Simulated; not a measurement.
**BeCo: eigenvalues along the path**

```yaml
crystal:
  lattice:
    - [2.57175, 0.00000, 0.00000]
    - [0.00000, 2.57175, 0.00000]
    - [0.00000, 0.00000, 2.57175]
  atoms:
    - { symbol: Be, position: [0.00000, 0.00000, 0.00000] }
    - { symbol: Co, position: [0.50000, 0.50000, 0.50000] }
```

Atom numbers follow the list: Be1, Co2.

The cell is the one relaxed in the Materials Project (mp-2773), not relaxed further here; entries there can be hypothetical.

The magnetic state is the one reached from the start moments; no search over orders was made, so it needn't be the ground state.

Method: DFT, LDA, all-electron LAPW, scalar-relativistic.

Settings: a Γ-centred 13×13×13 k mesh, Fermi–Dirac smearing of 0.03 eV, basis error target 0.5 meV/atom, spin-polarised from start moments Co2 -2 μB, ending with a cell moment of -0.38 μB.

Path points, in fractions of the reciprocal vectors: Γ (0.000, 0.000, 0.000), X (0.000, 0.500, 0.000), M (0.500, 0.500, 0.000), R (0.500, 0.500, 0.500). Levels in eV from the Fermi level, spin up; bands 6 to 14, counted from the lowest band of the run. The gap is zero.

```
# k(1/Å) point b6 b7 b8 b9 b10 b11 b12 b13 b14
0.000 Γ -9.63 -2.67 -2.67 0.22 0.22 0.22 7.76 7.76 7.76
0.087 - -9.60 -2.67 -2.67 0.20 0.20 0.22 7.61 7.81 7.81
0.175 - -9.52 -2.66 -2.65 0.14 0.14 0.22 7.20 7.95 7.95
0.262 - -9.39 -2.65 -2.62 0.04 0.04 0.23 6.62 8.17 8.17
0.349 - -9.21 -2.64 -2.58 -0.08 -0.08 0.24 5.93 8.47 8.47
0.436 - -8.98 -2.64 -2.53 -0.22 -0.22 0.25 5.22 8.83 8.83
0.524 - -8.71 -2.67 -2.48 -0.37 -0.37 0.26 4.51 9.25 9.25
0.611 - -8.39 -2.72 -2.42 -0.51 -0.51 0.27 3.84 9.72 9.72
0.698 - -8.04 -2.82 -2.36 -0.65 -0.65 0.28 3.24 10.23 10.23
0.785 - -7.66 -2.97 -2.30 -0.78 -0.78 0.30 2.73 10.75 10.75
0.873 - -7.27 -3.18 -2.25 -0.89 -0.89 0.31 2.31 11.29 11.29
0.960 - -6.86 -3.45 -2.21 -0.98 -0.98 0.31 2.00 11.80 11.80
1.047 - -6.49 -3.73 -2.18 -1.05 -1.05 0.32 1.79 12.25 12.25
1.134 - -6.20 -3.97 -2.15 -1.09 -1.09 0.32 1.67 12.57 12.57
1.222 X -6.08 -4.08 -2.15 -1.10 -1.10 0.33 1.63 12.69 12.69
1.309 - -6.05 -4.08 -2.14 -1.10 -1.09 0.31 1.63 12.45 12.69
1.396 - -5.95 -4.08 -2.10 -1.10 -1.08 0.28 1.62 11.91 12.68
1.483 - -5.80 -4.09 -2.05 -1.10 -1.05 0.22 1.61 11.28 12.68
1.571 - -5.59 -4.11 -1.98 -1.10 -1.01 0.14 1.60 10.66 12.67
1.658 - -5.33 -4.12 -1.90 -1.11 -0.96 0.05 1.57 10.07 12.66
1.745 - -5.02 -4.13 -1.80 -1.12 -0.91 -0.05 1.54 9.54 11.81
1.832 - -4.66 -4.14 -1.70 -1.15 -0.85 -0.15 1.50 9.08 10.76
1.920 - -4.27 -4.15 -1.59 -1.17 -0.79 -0.25 1.43 8.69 9.79
2.007 - -4.16 -3.85 -1.50 -1.21 -0.74 -0.34 1.35 8.36 8.92
2.094 - -4.16 -3.42 -1.42 -1.24 -0.69 -0.43 1.25 8.10 8.17
2.181 - -4.16 -3.01 -1.36 -1.27 -0.64 -0.49 1.12 7.56 7.91
2.269 - -4.16 -2.64 -1.33 -1.30 -0.61 -0.54 0.99 7.11 7.77
2.356 - -4.16 -2.37 -1.32 -1.32 -0.59 -0.58 0.89 6.83 7.69
2.443 M -4.16 -2.27 -1.32 -1.32 -0.59 -0.59 0.85 6.73 7.66
2.567 - -4.16 -2.46 -1.37 -1.27 -0.59 -0.58 0.93 6.90 7.73
2.690 - -4.23 -2.83 -1.48 -1.20 -0.59 -0.55 1.16 7.18 8.13
2.813 - -4.52 -3.07 -1.64 -1.19 -0.60 -0.50 1.50 7.25 9.07
2.937 - -5.10 -3.04 -1.80 -1.22 -0.60 -0.44 1.94 7.24 10.37
3.060 - -5.80 -2.87 -1.97 -1.25 -0.58 -0.36 2.44 7.21 11.89
3.184 - -6.51 -2.67 -2.12 -1.25 -0.54 -0.28 3.02 7.19 11.59
3.307 - -7.18 -2.52 -2.25 -1.16 -0.47 -0.19 3.64 7.19 11.01
3.430 - -7.80 -2.46 -2.37 -0.96 -0.38 -0.10 4.32 7.22 10.36
3.554 - -8.34 -2.48 -2.47 -0.69 -0.27 -0.01 5.04 7.29 9.70
3.677 - -8.80 -2.54 -2.53 -0.40 -0.14 0.06 5.77 7.39 9.08
3.801 - -9.16 -2.60 -2.58 -0.15 -0.01 0.13 6.49 7.52 8.54
3.924 - -9.42 -2.64 -2.63 0.05 0.11 0.18 7.13 7.64 8.12
4.047 - -9.58 -2.66 -2.66 0.18 0.19 0.21 7.59 7.73 7.86
4.171 Γ -9.63 -2.67 -2.67 0.22 0.22 0.22 7.76 7.76 7.76
4.322 - -9.55 -2.66 -2.66 0.16 0.19 0.19 7.64 7.64 7.85
4.473 - -9.31 -2.61 -2.61 0.00 0.09 0.09 7.30 7.30 8.07
4.624 - -8.92 -2.54 -2.54 -0.22 -0.07 -0.07 6.87 6.87 8.39
4.775 - -8.39 -2.45 -2.45 -0.45 -0.29 -0.29 6.43 6.43 8.73
4.926 - -7.72 -2.34 -2.34 -0.64 -0.54 -0.54 6.04 6.04 9.05
5.078 - -6.95 -2.27 -2.27 -0.77 -0.77 -0.76 5.75 5.75 9.32
5.229 - -6.13 -2.32 -2.32 -0.85 -0.85 -0.73 5.55 5.55 9.51
5.380 - -5.35 -2.55 -2.55 -0.73 -0.73 -0.48 5.45 5.45 9.61
5.531 - -4.71 -2.87 -2.87 -0.45 -0.45 0.09 5.45 5.45 9.62
5.682 - -4.29 -3.20 -3.20 -0.09 -0.09 1.05 5.53 5.53 9.56
5.833 - -4.06 -3.49 -3.49 0.27 0.27 2.35 5.73 5.73 9.43
5.984 - -3.95 -3.71 -3.71 0.60 0.60 3.89 6.05 6.05 9.22
6.135 - -3.91 -3.85 -3.85 0.82 0.82 5.54 6.50 6.50 8.22
6.287 R -3.90 -3.90 -3.90 0.90 0.90 6.89 6.89 6.89 7.64
6.410 - -3.90 -3.87 -3.87 0.82 0.87 6.03 6.10 7.02 7.66
6.533 - -3.92 -3.78 -3.77 0.61 0.78 4.90 5.11 7.41 7.71
6.657 - -3.95 -3.65 -3.62 0.30 0.61 3.87 4.17 7.80 8.00
6.780 - -3.99 -3.51 -3.41 -0.05 0.32 3.04 3.30 7.92 8.74
6.904 - -4.03 -3.42 -3.16 -0.41 -0.05 2.46 2.51 8.10 9.59
7.027 - -4.06 -3.48 -2.87 -0.75 -0.37 1.79 2.11 8.33 10.34
7.150 - -4.09 -3.75 -2.56 -1.07 -0.50 1.15 1.90 8.64 10.70
7.274 - -4.18 -4.11 -2.25 -1.35 -0.45 0.58 1.77 9.02 11.08
7.397 - -4.68 -4.12 -1.94 -1.60 -0.28 0.09 1.68 9.50 11.46
7.521 - -5.14 -4.12 -1.79 -1.66 -0.32 -0.08 1.64 10.09 11.83
7.644 - -5.54 -4.11 -1.95 -1.43 -0.66 0.09 1.62 10.78 12.17
7.767 - -5.83 -4.09 -2.06 -1.25 -0.90 0.22 1.62 11.55 12.44
7.891 - -6.02 -4.08 -2.13 -1.14 -1.05 0.30 1.62 12.30 12.62
8.014 X -6.08 -4.08 -2.15 -1.10 -1.10 0.33 1.63 12.69 12.69
9.742 R -3.90 -3.90 -3.90 0.90 0.90 6.89 6.89 6.89 7.64
9.829 - -3.90 -3.88 -3.88 0.85 0.90 6.40 6.40 6.88 7.64
9.916 - -3.91 -3.83 -3.83 0.70 0.90 5.69 5.69 6.88 7.63
10.003 - -3.93 -3.75 -3.75 0.46 0.90 4.99 4.99 6.87 7.62
10.091 - -3.95 -3.65 -3.65 0.16 0.89 4.31 4.31 6.86 7.62
10.178 - -3.97 -3.51 -3.51 -0.18 0.89 3.67 3.67 6.85 7.61
10.265 - -4.00 -3.34 -3.34 -0.54 0.88 3.05 3.05 6.83 7.61
10.352 - -4.03 -3.14 -3.14 -0.89 0.88 2.46 2.46 6.81 7.61
10.440 - -4.06 -2.91 -2.91 -1.23 0.87 1.90 1.90 6.80 7.62
10.527 - -4.09 -2.66 -2.66 -1.53 0.87 1.37 1.37 6.78 7.63
10.614 - -4.11 -2.39 -2.39 -1.79 0.86 0.87 0.87 6.76 7.64
10.702 - -4.13 -2.09 -2.09 -1.99 0.40 0.40 0.86 6.75 7.65
10.789 - -4.15 -2.15 -1.78 -1.78 -0.03 -0.03 0.86 6.74 7.66
10.876 - -4.16 -2.24 -1.48 -1.48 -0.40 -0.40 0.85 6.74 7.66
10.963 M -4.16 -2.27 -1.32 -1.32 -0.59 -0.59 0.85 6.73 7.66
```

The run behind this (2 atoms in its input) took 32 s of wall time on one thread of Arm Neoverse V2. The command was `dft run input.yaml --threads 1 --pin off --max-ram 3072MiB --backend cpu --events-out ev --progress --plain --runs-dir out`. The host was shared with other jobs. The program was a development build.
